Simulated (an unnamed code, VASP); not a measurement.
## TlCl in VASP and in the unnamed code

Contents of INCAR:

```
SYSTEM = TlCl
ALGO = Normal
EDIFF = 1E-6
ENCUT = 520
GGA = PE
ISIF = 2
ISMEAR = 0
IVDW = 12
LASPH = .True.
LCHARG = .False.
LREAL = .False.
LWAVE = .False.
NBANDS = 17
NELM = 80
PREC = Accurate
SIGMA = 0.05
```

KPOINTS

```
k-points
0
Gamma
  8 8 8
  0 0 0
```

File POSCAR:

```
TlCl
1.0
    3.8340000000      0.0000000000      0.0000000000
    0.0000000000      3.8340000000      0.0000000000
    0.0000000000      0.0000000000      3.8340000000
Tl Cl
1 1
Direct
    0.0000000000      0.0000000000      0.0000000000
    0.4905883172      0.4905883172      0.4905883172
```

Input for the unnamed code:

```yaml
crystal:
  lattice:
    - [3.834, 0.0, 0.0]
    - [0.0, 3.834, 0.0]
    - [0.0, 0.0, 3.834]
  atoms:
    - { symbol: Tl, position: [0.0, 0.0, 0.0] }
    - { symbol: Cl, position: [0.4905883172, 0.4905883172, 0.4905883172] }
basis:
  ecutwfc: 420
kpoints:
  mp_grid: { grid: [8, 8, 8] }
hamiltonian:
  xc: pbe
  dispersion: d3bj
scf:
  occupations: { method: gaussian, width: 0.05 }
output:
  forces: true
  stress: true
  eigenvalues: true
```

Change from the starting cell: all Cl atoms moved +0.062 Å, as atom 2 towards its neighbour atom 1 (Tl) at 3.320 Å.

Alike in both runs: task single point; functional PBE; dispersion D3(BJ); k mesh 8 × 8 × 8; occupations gaussian, width 0.05 eV; no spin polarisation.

|  | VASP | unnamed code |
| --- | --- | --- |
| version | VASP 6.6.1 | unnamed code |
| potentials or method | VASP PAW PBE potentials, release 64 (Tl_d, Cl) | scalar-relativistic, plane waves, PAW |
| plane-wave cutoff (eV) | 520 | 420 |
| valence electrons in the cell | 20 | 20 |

The unnamed code gave:

```
gap on the k mesh at the Fermi level (eV) : 2.08
least direct gap on the mesh (eV)         : 2.08
pressure (GPa)                            : 0.4
rms of the force components (eV/Å)        : 0.013
```

Which values does VASP return?

gap on the k mesh at the Fermi level (eV): 2.09; least direct gap on the mesh (eV): 2.09; pressure (GPa): 0.4; rms of the force components (eV/Å): 0.013.

Atom by atom the forces differ by 0.000 eV/Å (rms over components). With one functional, cell and mesh, what is left measures potentials, basis and numerics. The unnamed code warned: «dispersion_switch_in_reach».

Caveats: spin-orbit coupling is left out, which as a rule narrows the gap of such compounds by several tenths of an eV. A k mesh can miss the band edges.
